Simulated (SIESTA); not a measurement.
Runs of SIESTA 5.4.2 on SiO2. The structure is trigonal, space group P3_121 (No. 152). Conventional cell: a = 4.915 Å, b = 4.915 Å, c = 5.431 Å, α = 90.00°, β = 90.00°, γ = 120.00°. Si (site symmetry 2) has 4 O at 1.61 to 1.62 Å as nearest neighbours. O (site symmetry 1) is surrounded by 2 Si at 1.61 to 1.62 Å. The cell comes from a database or a generator and needn't be the stable form of this composition.

```tsv
task	level	potentials or basis	k mesh	mesh quality	gap on the mesh (eV)	pressure (GPa)	largest force (eV/Å)
single point	vdW-DF-cx	PseudoDojo 0.4 standard (PBE files), DZP (energy shift 0.003 Ry)	6 × 6 × 5	not flagged	6.04	6.2	0.72
single point	vdW-DF	PseudoDojo 0.4 standard (PBE files), DZP (energy shift 0.003 Ry)	6 × 6 × 5	not flagged	6.21	9.2	(c)
single point	optB88-vdW	PseudoDojo 0.4 standard (PBE files), DZP (energy shift 0.003 Ry)	6 × 6 × 5	not flagged	(a)	(d)	0.73
single point	VV10	PseudoDojo 0.4 standard (PBE files), DZP (energy shift 0.003 Ry)	6 × 6 × 5	not flagged	5.81	8.4	(b)
```

Alike in all rows: no spin polarisation; cell as given; smearing fermi-dirac 0.05 eV; grid cutoff 800 Ry; energy shift 0.003 Ry.

Q: Fill in the values left out.

A: (a) 6.02; (b) 0.81; (c) 0.76; (d) 7.1.

Caveats: the potentials were made for another functional, which shifts forces and pressure; an odd mesh through Γ misses points on the zone boundary, where band edges often lie; the basis of atomic orbitals isn't converged, which shifts pressures, moduli and gaps; the non-local part is tabulated coarsely and may be off by about a percent (some runs).

Runs at the PBE level aren't shown here.

Wall time of the runs with 9 atoms in the input: VV10 single point, 2.8 min; optB88-vdW single point, 3 min; vdW-DF-cx single point, 3.1 min; vdW-DF single point, 3.1 min. They ran on one thread of Arm Neoverse V1. Launch command of the longest: `siesta SiO2.fdf > SiO2.out 2>&1`. This isn't a like-for-like benchmark. The hosts were shared with other jobs, which can slow a run.
